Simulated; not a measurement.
## HPbBrO: Electric field gradients

The cell is a COD entry whose atoms were relaxed with PBE, the cell held.

Space group Pnma (No. 62); a = 7.3905, b = 4.0880, c = 10.0209 Å.

```
site  Wyckoff  site symmetry       x       y       z
   H       4c            .m.  0.2940  0.2500  0.3845
  Pb       4c            .m.  0.1973  0.2500  0.0861
  Br       4c            .m.  0.0541  0.7500  0.3212
   O       4c            .m.  0.3763  0.2500  0.4606
```

One atom of each set is listed.

Method: Kohn–Sham DFT, PBE, plane waves and PAW, scalar-relativistic, 420 eV cutoff, Γ-centred 3×6×3 k-points, Fermi–Dirac smearing 0.02 eV.

C_Q = eQV_zz/h, which is 24.18 MHz for Q = 1 b and V_zz = 10²¹ V/m²; η = (V_xx − V_yy)/V_zz.

H-2: I = 1, Q = 2.858 mb; ⁷⁹Br: I = 3/2, Q = 308.7 mb; ¹⁷O: I = 5/2, Q = -25.58 mb. Nuclear quadrupole moments: year-2017 set (Pyykkö).

(1) Which values are expected at the nuclei?

## Answers

(1) 

```csv
site,atoms,first shell,"V_xx, V_yy, V_zz (10²¹ V/m²)",η,C_Q (MHz)
H,4,1 O at 0.98 Å,"-2.05, -2.08, 4.14",0.01,0.286
Pb,4,"3 O at 2.42–2.46 Å, 5 Br at 3.23–3.46 Å","-2.75, -10.83, 13.58",0.59,–
Br,4,5 Pb at 3.23–3.46 Å,"-1.15, -2.88, 4.03",0.43,30.1
O,4,1 H at 0.98 Å; also 3 Pb at 2.42–2.46 Å,"-4.78, -5.27, 10.05",0.05,-6.22
```

At H V_zz points along its bond to O (within 1°). At O V_zz points along its bond to H (within 1°).

Pb has no stable isotope with a ground-state quadrupole moment in the table, so no C_Q is given.

Spin–orbit coupling is left out, which by the program's warning shifts gradients at and beside heavy atoms such as Pb by some per cent, and by up to a factor of two.

The relaxation (5 steps) took 50 s of wall time (50 s of CPU time) and 0.76 GiB at its peak, on 1 thread of Intel Xeon Platinum 8559C (Emerald Rapids) (x86_64; 4 cores open to the job, memory cap 3.0 GiB, no GPU), a shared host with a load of 0.5 a core.
